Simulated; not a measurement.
**LiPt2 polymorphs, one row open**

These are results of an electronic-structure code, DFT PBE, scalar-relativistic, plane waves, PAW, not measurements. Settings: cutoff 420 eV, Γ-centred meshes spaced at most about 0.3 Å⁻¹, and about 0.25 Å⁻¹ or finer for metals (2π included), Gaussian smearing. No spin polarisation.

Temperature and zero-point effects are left out. Rows are sorted by volume; energies count from the lowest form computed. Coordination counts all near atoms (those within 1.25 times the shortest distance at each site; a plus sign parts nearer from farther groups). The table shows 5 of 7 forms computed.

```tsv
row	form	source	atoms	coordination	V (Å³/atom)	gap on mesh (eV)	ΔE (meV/atom)
1	I4/mmm	invented	3	Li 12, Pt 12	14.6	0	127
2	P-6m2	invented	3	Li 12, Pt 9+1	15.2	0	107
3	P4_2/mnm	invented	6	Li 6+2, Pt 3+2	15.4	0	?
4	P6/mmm	invented	3	Li 14, Pt 11	15.5	0	123
5	cubic Laves (C15) type, Fd-3m	COD	6	Li 16, Pt 6+6	17.2	0	0
```

The cell of row 3:

```
Li Pt
1.0
     5.87777    0.00000    0.00000
     0.00000    5.87777    0.00000
     0.00000    0.00000    2.67132
Li Pt
2 4
Direct
  0.00000 0.00000 0.00000
  0.50000 0.50000 0.50000
  0.26470 0.26470 0.00000
  0.23530 0.76470 0.50000
  0.73530 0.73530 0.00000
  0.76470 0.23530 0.50000
```

Q: How far above the lowest form does the open row lie?

A: 0.81 eV/atom, which puts it above row 1, the highest in the table. Counting all near atoms, row 3 has Li 6+2, Pt 3+2 and the lowest form (row 5) has Li 16, Pt 6+6.

The lowest form is a structure that the Crystallography Open Database (COD) lists.

Spin–orbit coupling, which can matter for Pt, is left out. Cells relaxed within their symmetry can be saddle points. Some structure types and database cells were kept out of the candidates from the start, so a known form may be missing.
